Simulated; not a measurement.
Convergence of In2Se3 with the k-point mesh

All numbers below come from DFT PBEsol, scalar-relativistic, plane waves, PAW.

```
In Se
1.0
     3.97541    0.00000    0.00000
     1.98610    3.44403    0.00000
     0.01644    0.02833    9.86408
In Se
2 3
Direct
  0.33315 0.33417 0.81037
  0.66685 0.66583 0.18963
  0.00000 0.00000 0.00000
  0.33344 0.33118 0.32365
  0.66656 0.66882 0.67635
```

```json
{
 "plane-wave cutoff": "420 eV",
 "occupation rule": "Gaussian smearing, 0.01 eV",
 "spin treatment": "unpolarised"
}
```

The atoms are held and the k-point mesh is swept. Energies are extrapolated to zero smearing and count from the reference run, 16×16×6. The cell isn't necessarily relaxed at this level. The meshes are Γ-centred. Pressure is positive in compression.

Times are rough; the reference took 120 s on 1 thread of Intel(R) Xeon(R) 6975P-C (Granite Rapids) (shared host), peak memory 2.4 GiB.

(1) Tried: 1×1×1, 2×2×1, 4×4×1, 4×4×2, 6×6×2, 8×8×4, 10×10×4, 12×12×4, 14×14×6, 16×16×6. From which k-point mesh on does the energy per atom stay within 100, 10 and 1 meV of the reference?

## Answers

(1) 4×4×1 for 100 meV, 6×6×2 for 10 meV, 8×8×4 for 1 meV. The reference itself isn't shown to be converged. At 6×6×2, where the energy is within 10 meV, force components already agree to within 0.005 eV/Å, where the largest force is 0.118 eV/Å.

| mesh | ΔE (meV/atom) | P (GPa) | largest change of a force component (eV/Å) | gap on mesh (eV) | irreducible points | wall time (s) |
| --- | --- | --- | --- | --- | --- | --- |
| 1×1×1 | 3645 | 24.54 | 1.555 | 0.576 | 1 | 0.86 |
| 2×2×1 | 543 | 3.06 | 0.261 | 0.091 | 4 | 1.4 |
| 4×4×1 | 53.3 | -0.56 | 0.111 | 0.288 | 10 | 2.4 |
| 4×4×2 | 31.5 | -0.68 | 0.015 | 0.241 | 20 | 3.8 |
| 6×6×2 | 4.22 | -0.97 | 0.005 | 0.148 | 40 | 7.4 |
| 8×8×4 | 0.76 | -1.00 | 0.001 | 0.164 | 132 | 22 |
| 10×10×4 | 0.20 | -1.01 | 0.000 | 0.188 | 204 | 40 |
| 12×12×4 | 0.07 | -1.01 | 0.000 | 0.153 | 292 | 50 |
| 14×14×6 | 0.01 | -1.01 | 0.000 | 0.153 | 592 | 92 |
| 16×16×6 | 0.00 | -1.01 | 0.000 | 0.165 | 772 | 120 |